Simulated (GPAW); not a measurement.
# Li2S (Fm-3m) in GPAW: a series of runs

Aim: see how the results for Li2S move with the level of theory and the settings. Levels: PBEsol+D3(BJ)+ATM, PBEsol+D4. Tasks: relaxation of cell and atoms.

Program: GPAW 26.7.0. These are calculated values, not measurements. Logs are shortened: lines on timing, memory, paths and dates and some standing lists are left out, and cuts for length are marked. The log counts tension as positive stress, the text compression.

### 1 The structure

It takes space group Fm-3m (No. 225, cubic). The conventional cell has a = 5.689 Å, b = 5.689 Å, c = 5.689 Å, α = 90.00°, β = 90.00°, γ = 90.00°. S (site symmetry m-3m) is surrounded by 8 Li at 2.46 Å. Around Li (site symmetry -43m) lie 4 S at 2.46 Å.

### 2 Relaxation of cell and atoms, PBEsol+D3(BJ)+ATM

The input, run.py:

```python
from ase import Atoms
from ase.calculators.mixing import SumCalculator
from ase.filters import FrechetCellFilter
from ase.io import write
from ase.optimize import BFGS
from dftd3.ase import DFTD3
from gpaw import GPAW, PW, setup_paths

setup_paths.insert(0, '.')

atoms = Atoms(['S', 'Li', 'Li'],
              cell=[[0.0, 2.8445, 2.8445],
                    [2.8445, 0.0, 2.8445],
                    [2.8445, 2.8445, 0.0]],
              scaled_positions=[[0.0, 0.0, 0.0],
                                [0.75, 0.75, 0.75],
                                [0.25, 0.25, 0.25]],
              pbc=True)

calc = GPAW(mode=PW(800),
            xc='PBEsol',
            kpts={'size': (8, 8, 8), 'gamma': True},
            occupations={'name': 'fermi-dirac', 'width': 0.05},
            nbands=12,
            convergence={'density': 1e-05, 'forces': 0.0001},
            maxiter=150,
            txt='gpaw.txt')
atoms.calc = SumCalculator([calc, DFTD3(damping='d3bj', params_tweaks=dict(method='pbesol', atm=True))])
opt = BFGS(FrechetCellFilter(atoms), trajectory='relax.traj', logfile='-')
done = opt.run(fmax=0.02, steps=60)
calc.write('gs.gpw')
write('result.traj', atoms)
print('Converged:', done)
print('Cell:', atoms.cell.cellpar().round(4))
print('Volume:', round(atoms.get_volume(), 4))
print(atoms.get_scaled_positions().round(5))
```

Potentials or basis: PAW data sets generated in the run's folder for this functional, pw.

Command:

```bash
gpaw-setup -f PBEsol Li S
OMP_NUM_THREADS=1 python run.py
```

gpaw.txt:

```text
__  _  _
 | _ |_)|_||  |
 |__||  | ||/\| - 26.7.0

Input parameters:
  mode=PW(ecut=800.0),
  convergence={'density': 1e-05, 'forces': 0.0001},
  kpts=MonkhorstPack(size=(8, 8, 8), gamma=True),
  maxiter=150,
  nbands=12,
  occupations=Occupations(name='fermi-dirac', width=0.05),
  xc=XC(name='PBEsol')

Diagonalizing LCAO Hamiltonian
Converting LCAO to pw mode

                    Li

           Li

       S

Atoms  # Å, Bohr magnetons
|   | symbol |        x |        y |        z |    initial magnetic moments |
|---|--------|----------|----------|----------|-----------------------------|
| 0 |      S | 0.000000 | 0.000000 | 0.000000 | ( 0.0000,  0.0000,  0.0000) |
| 1 |     Li | 4.266750 | 4.266750 | 4.266750 | ( 0.0000,  0.0000,  0.0000) |
| 2 |     Li | 1.422250 | 1.422250 | 1.422250 | ( 0.0000,  0.0000,  0.0000) |

Unit cell  # Å
| periodic |        x |        y |        z |  lengths |    angles |
|----------|----------|----------|----------|----------|-----------|
|      yes | 0.000000 | 2.844500 | 2.844500 | 4.022730 | 60.000000 |
|      yes | 2.844500 | 0.000000 | 2.844500 | 4.022730 | 60.000000 |
|      yes | 2.844500 | 2.844500 | 0.000000 | 4.022730 | 60.000000 |

Number of symmetries: 48
Symmetry operations  # r_c * U_cc + t_c -> r_c
|    | kind |            matrix            |
|----|------|------------------------------|
|  0 |  σ   |  1, 0, 0,  1, 0,-1,  1,-1, 0 |
|  1 |  C2  |  1, 0, 0,  1,-1, 0,  1, 0,-1 |
|  2 |  E   |  1, 0, 0,  0, 1, 0,  0, 0, 1 |
|  3 |  σ   |  1, 0, 0,  0, 0, 1,  0, 1, 0 |
|  4 |  C4  |  1, 0,-1,  1, 0, 0,  1,-1, 0 |
|  5 |  S6  |  1, 0,-1,  1,-1, 0,  1, 0, 0 |
|  6 |  σ   |  1, 0,-1,  0, 1,-1,  0, 0,-1 |
|  7 |  C3  |  1, 0,-1,  0, 0,-1,  0, 1,-1 |
|  8 |  S6  |  1,-1, 0,  1, 0, 0,  1, 0,-1 |
|  9 |  C4  |  1,-1, 0,  1, 0,-1,  1, 0, 0 |
| 10 |  C3  |  1,-1, 0,  0,-1, 1,  0,-1, 0 |
| 11 |  σ   |  1,-1, 0,  0,-1, 0,  0,-1, 1 |
| 12 |  σ   |  0, 1, 0,  1, 0, 0,  0, 0, 1 |
| 13 |  C4  |  0, 1, 0,  0, 1,-1, -1, 1, 0 |
| 14 |  C3  |  0, 1, 0,  0, 0, 1,  1, 0, 0 |
| 15 |  S6  |  0, 1, 0, -1, 1, 0,  0, 1,-1 |
| 16 |  C2  |  0, 1,-1,  1, 0,-1,  0, 0,-1 |
| 17 |  σ   |  0, 1,-1,  0, 1, 0, -1, 1, 0 |
| 18 |  S4  |  0, 1,-1,  0, 0,-1,  1, 0,-1 |
| 19 |  C4  |  0, 1,-1, -1, 1, 0,  0, 1, 0 |
| 20 |  C3  |  0, 0, 1,  1, 0, 0,  0, 1, 0 |
| 21 |  σ   |  0, 0, 1,  0, 1, 0,  1, 0, 0 |
[... 151 lines left out ...]
convergence criteria:
- Maximum integral of absolute [dens]ity change: 1e-05 electrons / valence electron
- Maximum change in the atomic [forces] across last 2 cycles: 0.0001 eV/Ang OR
Maximum error relative to the maximum force is below inf
- Maximum [total energy] change in last 3 cyles: 0.0005 eV / valence electron
- Maximum integral of absolute [eigenst]ate change: 4e-08 eV^2 / valence electron
maximum number of iterations: 150

SCF iterations
|iter     | |      energy | eigst |  dens |force |
|---------|-|-------------|-------|-------|------|
|iter:   1| |  -12.406187 | -0.36 |       |      |
|iter:   2| |  -12.386311 | -2.18 | -0.98 |      |
|iter:   3| |  -12.346310 | -2.16 | -1.01 |      |
|iter:   4| |  -12.350681 | -3.41 | -1.59 |      |
|iter:   5| |  -12.350967 | -4.08 | -2.12 |      |
|iter:   6| |  -12.351004c| -5.29 | -2.95 |      |
|iter:   7| |  -12.351006c| -6.87 | -3.56 |      |
|iter:   8| |  -12.351006c| -7.75c| -4.81 |      |
|iter:   9| |  -12.351006c| -8.08c| -5.12c|      |
|iter:  10| |  -12.351006c| -8.96c| -6.35c|-16.64c|

Converged in 10 steps
Energy contributions relative to reference atoms: (reference = -11242.271076)

Energy contributions:
  Kinetic:          13.311347
  Coulomb:         -13.244455
  Zero:              0.106925
  External:          0.000000
  Xc:              -12.524824
  Entropy:          -0.000000
  Spinorbit:         0.000000
  ----------------------------
  Free energy:     -12.351006
  Extrapolated:    -12.351006

dipole moment: (-18.190083, -18.190083, -18.190083)  # |e|*Ang

Fermi level: 3.233
Eigenvalues  # (at kpt = [0.000, 0.000, 0.000])
| band index |      eig [eV] | occ [0-2] |
|------------|---------------|-----------|
|          0 |        -9.628 |     2.000 |
|          1 |         1.418 |     2.000 |
|          2 |         1.418 |     2.000 |
|          3 |         1.418 |     2.000 |
|          4 |         5.530 |     0.000 |
|          5 |         7.555 |     0.000 |
|          6 |         7.555 |     0.000 |
|          7 |         7.555 |     0.000 |
|          8 |        13.726 |     0.000 |
|          9 |        13.726 |     0.000 |
|         10 |        13.726 |     0.000 |
|         11 |        18.577 |     0.000 |

Gap: 3.213 eV
Transition (v -> c):
  (s=0, k=0, n=3, [0.00, 0.00, 0.00]) -> (s=0, k=24, n=4, [0.50, 0.50, 0.00])
Direct/indirect transitions are different
Direct gap: 4.112 eV
Transition at: (s=0, k=0, n=3, [0.00, 0.00, 0.00])

Stress tensor  # eV/Ang^3
|        x |         y |         z |
|----------|-----------|-----------|
| 0.003517 |  0.000000 |  0.000000 |
| 0.000000 |  0.003517 | -0.000000 |
| 0.000000 | -0.000000 |  0.003517 |

Forces  # eV/Ang
|       x |        y |       z |
|---------|----------|---------|
| 0.00000 | -0.00000 | 0.00000 |  # S    0
| 0.00000 |  0.00000 | 0.00000 |  # Li   1
| 0.00000 | -0.00000 | 0.00000 |  # Li   2

Interpolating wave functions to new cell

                    Li

           Li

       S

Atoms  # Å, Bohr magnetons
|   | symbol |         x |        y |        z |    initial magnetic moments |
|---|--------|-----------|----------|----------|-----------------------------|
| 0 |      S | -0.000000 | 0.000000 | 0.000000 | ( 0.0000,  0.0000,  0.0000) |
| 1 |     Li |  4.261702 | 4.261702 | 4.261702 | ( 0.0000,  0.0000,  0.0000) |
| 2 |     Li |  1.420567 | 1.420567 | 1.420567 | ( 0.0000,  0.0000,  0.0000) |

Unit cell  # Å
| periodic |         x |        y |        z |  lengths |    angles |
|----------|-----------|----------|----------|----------|-----------|
|      yes | -0.000000 | 2.841134 | 2.841134 | 4.017971 | 60.000000 |
|      yes |  2.841134 | 0.000000 | 2.841134 | 4.017971 | 60.000000 |
|      yes |  2.841134 | 2.841134 | 0.000000 | 4.017971 | 60.000000 |

Number of symmetries: 48
Symmetry operations  # r_c * U_cc + t_c -> r_c
|    | kind |            matrix            |
|----|------|------------------------------|
|  0 |  σ   |  1, 0, 0,  1, 0,-1,  1,-1, 0 |
|  1 |  C2  |  1, 0, 0,  1,-1, 0,  1, 0,-1 |
|  2 |  E   |  1, 0, 0,  0, 1, 0,  0, 0, 1 |
|  3 |  σ   |  1, 0, 0,  0, 0, 1,  0, 1, 0 |
|  4 |  C4  |  1, 0,-1,  1, 0, 0,  1,-1, 0 |
|  5 |  S6  |  1, 0,-1,  1,-1, 0,  1, 0, 0 |
|  6 |  σ   |  1, 0,-1,  0, 1,-1,  0, 0,-1 |
|  7 |  C3  |  1, 0,-1,  0, 0,-1,  0, 1,-1 |
|  8 |  S6  |  1,-1, 0,  1, 0, 0,  1, 0,-1 |
|  9 |  C4  |  1,-1, 0,  1, 0,-1,  1, 0, 0 |
| 10 |  C3  |  1,-1, 0,  0,-1, 1,  0,-1, 0 |
| 11 |  σ   |  1,-1, 0,  0,-1, 0,  0,-1, 1 |
| 12 |  σ   |  0, 1, 0,  1, 0, 0,  0, 0, 1 |
| 13 |  C4  |  0, 1, 0,  0, 1,-1, -1, 1, 0 |
| 14 |  C3  |  0, 1, 0,  0, 0, 1,  1, 0, 0 |
| 15 |  S6  |  0, 1, 0, -1, 1, 0,  0, 1,-1 |
| 16 |  C2  |  0, 1,-1,  1, 0,-1,  0, 0,-1 |
| 17 |  σ   |  0, 1,-1,  0, 1, 0, -1, 1, 0 |
| 18 |  S4  |  0, 1,-1,  0, 0,-1,  1, 0,-1 |
| 19 |  C4  |  0, 1,-1, -1, 1, 0,  0, 1, 0 |
| 20 |  C3  |  0, 0, 1,  1, 0, 0,  0, 1, 0 |
| 21 |  σ   |  0, 0, 1,  0, 1, 0,  1, 0, 0 |
[... 151 lines left out ...]
convergence criteria:
- Maximum integral of absolute [dens]ity change: 1e-05 electrons / valence electron
- Maximum change in the atomic [forces] across last 2 cycles: 0.0001 eV/Ang OR
Maximum error relative to the maximum force is below inf
- Maximum [total energy] change in last 3 cyles: 0.0005 eV / valence electron
- Maximum integral of absolute [eigenst]ate change: 4e-08 eV^2 / valence electron
maximum number of iterations: 150

SCF iterations
|iter     | |      energy | eigst |  dens |force |
|---------|-|-------------|-------|-------|------|
|iter:   1| |  -12.351940 | -3.44 |       |      |
|iter:   2| |  -12.351847 | -6.00 | -2.42 |      |
|iter:   3| |  -12.351485c| -4.70 | -2.47 |      |
|iter:   4| |  -12.351481c| -6.48 | -3.41 |      |
|iter:   5| |  -12.351480c| -6.58 | -3.69 |      |
|iter:   6| |  -12.351480c| -7.56c| -4.76 |      |
|iter:   7| |  -12.351480c| -8.11c| -5.23c|      |
|iter:   8| |  -12.351480c| -8.98c| -6.40c|-16.58c|

Converged in 8 steps
Energy contributions relative to reference atoms: (reference = -11242.271076)

Energy contributions:
  Kinetic:          13.466496
  Coulomb:         -13.360741
  Zero:              0.106673
  External:          0.000000
  Xc:              -12.563909
  Entropy:          -0.000000
  Spinorbit:         0.000000
  ----------------------------
  Free energy:     -12.351480
  Extrapolated:    -12.351480

dipole moment: (-18.168354, -18.168354, -18.168354)  # |e|*Ang

Fermi level: 3.061
Eigenvalues  # (at kpt = [0.000, 0.000, 0.000])
| band index |      eig [eV] | occ [0-2] |
|------------|---------------|-----------|
|          0 |        -9.616 |     2.000 |
|          1 |         1.440 |     2.000 |
|          2 |         1.440 |     2.000 |
|          3 |         1.440 |     2.000 |
|          4 |         5.570 |     0.000 |
|          5 |         7.578 |     0.000 |
|          6 |         7.578 |     0.000 |
|          7 |         7.578 |     0.000 |
|          8 |        13.766 |     0.000 |
|          9 |        13.766 |     0.000 |
|         10 |        13.766 |     0.000 |
|         11 |        18.646 |     0.000 |

Gap: 3.211 eV
Transition (v -> c):
  (s=0, k=0, n=3, [0.00, 0.00, 0.00]) -> (s=0, k=24, n=4, [0.50, 0.50, 0.00])
Direct/indirect transitions are different
Direct gap: 4.130 eV
Transition at: (s=0, k=0, n=3, [0.00, 0.00, 0.00])

Stress tensor  # eV/Ang^3
|        x |        y |        z |
|----------|----------|----------|
| 0.002627 | 0.000000 | 0.000000 |
| 0.000000 | 0.002627 | 0.000000 |
| 0.000000 | 0.000000 | 0.002627 |

Forces  # eV/Ang
|       x |        y |        z |
|---------|----------|----------|
| 0.00000 | -0.00000 | -0.00000 |  # S    0
| 0.00000 |  0.00000 |  0.00000 |  # Li   1
| 0.00000 | -0.00000 |  0.00000 |  # Li   2

Interpolating wave functions to new cell

                    Li

           Li

       S

Atoms  # Å, Bohr magnetons
|   | symbol |        x |        y |        z |    initial magnetic moments |
|---|--------|----------|----------|----------|-----------------------------|
| 0 |      S | 0.000000 | 0.000000 | 0.000000 | ( 0.0000,  0.0000,  0.0000) |
| 1 |     Li | 4.173093 | 4.173093 | 4.173093 | ( 0.0000,  0.0000,  0.0000) |
| 2 |     Li | 1.391031 | 1.391031 | 1.391031 | ( 0.0000,  0.0000,  0.0000) |

Unit cell  # Å
| periodic |         x |         y |         z |  lengths |    angles |
|----------|-----------|-----------|-----------|----------|-----------|
|      yes | -0.000000 |  2.782062 |  2.782062 | 3.934430 | 60.000000 |
|      yes |  2.782062 | -0.000000 |  2.782062 | 3.934430 | 60.000000 |
|      yes |  2.782062 |  2.782062 | -0.000000 | 3.934430 | 60.000000 |

Number of symmetries: 48
Symmetry operations  # r_c * U_cc + t_c -> r_c
|    | kind |            matrix            |
|----|------|------------------------------|
|  0 |  σ   |  1, 0, 0,  1, 0,-1,  1,-1, 0 |
|  1 |  C2  |  1, 0, 0,  1,-1, 0,  1, 0,-1 |
|  2 |  E   |  1, 0, 0,  0, 1, 0,  0, 0, 1 |
|  3 |  σ   |  1, 0, 0,  0, 0, 1,  0, 1, 0 |
|  4 |  C4  |  1, 0,-1,  1, 0, 0,  1,-1, 0 |
|  5 |  S6  |  1, 0,-1,  1,-1, 0,  1, 0, 0 |
|  6 |  σ   |  1, 0,-1,  0, 1,-1,  0, 0,-1 |
|  7 |  C3  |  1, 0,-1,  0, 0,-1,  0, 1,-1 |
|  8 |  S6  |  1,-1, 0,  1, 0, 0,  1, 0,-1 |
|  9 |  C4  |  1,-1, 0,  1, 0,-1,  1, 0, 0 |
| 10 |  C3  |  1,-1, 0,  0,-1, 1,  0,-1, 0 |
| 11 |  σ   |  1,-1, 0,  0,-1, 0,  0,-1, 1 |
| 12 |  σ   |  0, 1, 0,  1, 0, 0,  0, 0, 1 |
| 13 |  C4  |  0, 1, 0,  0, 1,-1, -1, 1, 0 |
| 14 |  C3  |  0, 1, 0,  0, 0, 1,  1, 0, 0 |
| 15 |  S6  |  0, 1, 0, -1, 1, 0,  0, 1,-1 |
| 16 |  C2  |  0, 1,-1,  1, 0,-1,  0, 0,-1 |
| 17 |  σ   |  0, 1,-1,  0, 1, 0, -1, 1, 0 |
| 18 |  S4  |  0, 1,-1,  0, 0,-1,  1, 0,-1 |
| 19 |  C4  |  0, 1,-1, -1, 1, 0,  0, 1, 0 |
| 20 |  C3  |  0, 0, 1,  1, 0, 0,  0, 1, 0 |
| 21 |  σ   |  0, 0, 1,  0, 1, 0,  1, 0, 0 |
[... 191 lines left out ...]
| band index |      eig [eV] | occ [0-2] |
|------------|---------------|-----------|
|          0 |        -9.390 |     2.000 |
|          1 |         1.844 |     2.000 |
|          2 |         1.844 |     2.000 |
|          3 |         1.844 |     2.000 |
|          4 |         6.301 |     0.000 |
|          5 |         7.998 |     0.000 |
|          6 |         7.998 |     0.000 |
|          7 |         7.998 |     0.000 |
|          8 |        14.484 |     0.000 |
|          9 |        14.484 |     0.000 |
|         10 |        14.484 |     0.000 |
|         11 |        19.919 |     0.000 |

Gap: 3.158 eV
Transition (v -> c):
  (s=0, k=0, n=3, [0.00, 0.00, 0.00]) -> (s=0, k=24, n=4, [0.50, 0.50, 0.00])
Direct/indirect transitions are different
Direct gap: 4.458 eV
Transition at: (s=0, k=0, n=3, [0.00, 0.00, 0.00])

Stress tensor  # eV/Ang^3
|         x |         y |         z |
|-----------|-----------|-----------|
| -0.015378 |  0.000000 |  0.000000 |
|  0.000000 | -0.015378 |  0.000000 |
|  0.000000 |  0.000000 | -0.015378 |

Forces  # eV/Ang
|        x |        y |        z |
|----------|----------|----------|
|  0.00000 |  0.00000 |  0.00000 |  # S    0
| -0.00000 | -0.00000 | -0.00000 |  # Li   1
|  0.00000 |  0.00000 | -0.00000 |  # Li   2

# Writing to gs.gpw (mode='')
```

Run time: 43 s. Hardware: 1 thread of Arm Neoverse V2, shared host; peak memory 0.23 GiB.

Results:

* Free energy: -13.0013 eV
* Relaxed volume: 14.36 Å³/atom
* Relaxed cell: a = 3.934 Å, b = 3.934 Å, c = 3.934 Å, α = 60.00°, β = 60.00°, γ = 60.00°
* Space group after relaxing (to 0.05 Å): Fm-3m (No. 225)
* Energy gained by relaxing: 7.8 meV/atom
* Ionic steps: 3
* Pressure after relaxing: 0.2 GPa
* Band gap on the k mesh: 3.16 eV, indirect (least direct gap 4.46 eV)
* Dispersion energy per atom: -0.222 eV

The path:
```
step  energy change (eV)  largest force (eV/Å)  pressure (GPa)  volume (Å³)
   1              0.0000                0.0000           -2.60        46.03
   2             -0.0026                0.0000           -2.47        45.87
   3             -0.0233                0.0000            0.18        43.07
```

Final structure:
```
CELL_PARAMETERS angstrom
0.00000 2.78206 2.78206
2.78206 0.00000 2.78206
2.78206 2.78206 0.00000
ATOMIC_POSITIONS crystal
S 0.00000 0.00000 0.00000
Li 0.75000 0.75000 0.75000
Li 0.25000 0.25000 0.25000
```

Caveat: the real-space grid changes only in steps as the cell moves. A k mesh can miss the band edges.

### 3 Relaxation of cell and atoms, PBEsol+D4

run.py: that of step 2 with these lines changed.

```diff
@@ -5,3 +5,3 @@
 from ase.optimize import BFGS
-from dftd3.ase import DFTD3
+from dftd4.ase import DFTD4
 from gpaw import GPAW, PW, setup_paths
@@ -27,3 +27,3 @@
             txt='gpaw.txt')
-atoms.calc = SumCalculator([calc, DFTD3(damping='d3bj', params_tweaks=dict(method='pbesol', atm=True))])
+atoms.calc = SumCalculator([calc, DFTD4(method='pbesol')])
 opt = BFGS(FrechetCellFilter(atoms), trajectory='relax.traj', logfile='-')
```

Potentials or basis: PAW data sets generated in the run's folder for this functional, pw.

Command:

```bash
gpaw-setup -f PBEsol Li S
OMP_NUM_THREADS=1 python run.py
```

Wall time 79 s (1 thread of Arm Neoverse V2, shared host); peak memory 0.26 GiB.

It converged, with:

| Item | Value |
| --- | --- |
| Free energy | -12.5526 eV |
| Relaxed volume | 14.88 Å³/atom |
| Relaxed cell | a = 3.982 Å, b = 3.982 Å, c = 3.982 Å, α = 60.00°, β = 60.00°, γ = 60.00° |
| Space group after relaxing (to 0.05 Å) | Fm-3m (No. 225) |
| Energy gained by relaxing | 1.7 meV/atom |
| Ionic steps | 3 |
| Pressure after relaxing | 0.0 GPa |
| Band gap on the k mesh | 3.19 eV, indirect (least direct gap 4.27 eV) |
| Dispersion energy per atom | -0.067 eV |

Step by step:
```csv
step,energy change (eV),largest force (eV/Å),pressure (GPa),volume (Å³)
1,0.0000,0.0000,-1.23,46.03
2,-0.0006,0.0000,-1.17,45.95
3,-0.0052,0.0000,0.04,44.63
```

Final structure:
```xyz
3
Lattice="0.0000 2.8154 2.8154 2.8154 0.0000 2.8154 2.8154 2.8154 0.0000" Properties=species:S:1:pos:R:3 pbc="T T T"
S     0.0000    0.0000    0.0000
Li    4.2231    4.2231    4.2231
Li    1.4077    1.4077    1.4077
```

Levels at points of the mesh, in eV from the valence-band top:
```csv
k point,band 2,band 3,band 4,band 5,band 6,band 7
"(0.00, 0.00, 0.00)",0.00,0.00,0.00,4.27,6.15,6.15
"(0.50, 0.00, 0.00)",-3.05,-0.54,-0.54,6.15,6.48,6.48
"(0.50, 0.50, 0.00)",-2.27,-1.51,-1.51,3.19,7.08,11.23
"(0.50, 0.50, 0.50)",-3.05,-0.54,-0.54,6.15,6.48,6.48
```

Caveat: the real-space grid changes only in steps as the cell moves.
